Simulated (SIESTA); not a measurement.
The system is InF3.

```
In F
1.0
     2.60214    1.50235    4.90751
    -2.60214    1.50235    4.90751
     0.00000   -3.00469    4.90751
In F
2 6
Direct
  0.50000 0.50000 0.50000
  0.00000 0.00000 0.00000
  0.60429 0.89571 0.25000
  0.10429 0.75000 0.39571
  0.75000 0.39571 0.10429
  0.39571 0.10429 0.75000
  0.25000 0.60429 0.89571
  0.89571 0.25000 0.60429
```

The cell comes from a database or a generator and needn't be the stable form of this composition.

Base run:

| Property | Result |
| --- | --- |
| Program | SIESTA 5.4.2 |
| Functional | PBEsol |
| Potentials or basis | PseudoDojo 0.4 standard (PBEsol files) |
| Basis | DZP (energy shift 0.003 Ry; two zetas on semicore shells) |
| Grid cutoff | 800 Ry |
| Energy shift | 0.003 Ry |
| k mesh | 6 × 6 × 6 |
| Occupations | fermi-dirac, width 0.05 eV |
| Spin | no spin polarisation |

Its results: band gap on the k mesh 4.01 eV, indirect (least direct gap 4.03 eV); pressure 2.8 GPa; largest force 0.200 eV/Å.

Task: The run is repeated on the same cell with these changes: functional from PBEsol to LDA; potentials or basis from PseudoDojo 0.4 standard (PBEsol files) to PseudoDojo 0.4 standard (LDA files). What comes out?

Result: Band gap on the k mesh 3.88 eV, indirect (least direct gap 3.90 eV); pressure -2.1 GPa; largest force 0.012 eV/Å.

Caveats: spin-orbit coupling is left out, which moves the levels of the heavy elements; the basis of atomic orbitals isn't converged, which shifts pressures, moduli and gaps.

Not every run made on this cell is shown here.

Wall times with 8 atoms in the input: LDA band structure, 2.7 min; PBEsol band structure, 2.8 min. They ran on one thread of Arm Neoverse V2. Launch command of the longer: `siesta InF3.fdf > InF3.out 2>&1`. Each time covers all that its run computed. The hosts were shared with other jobs.
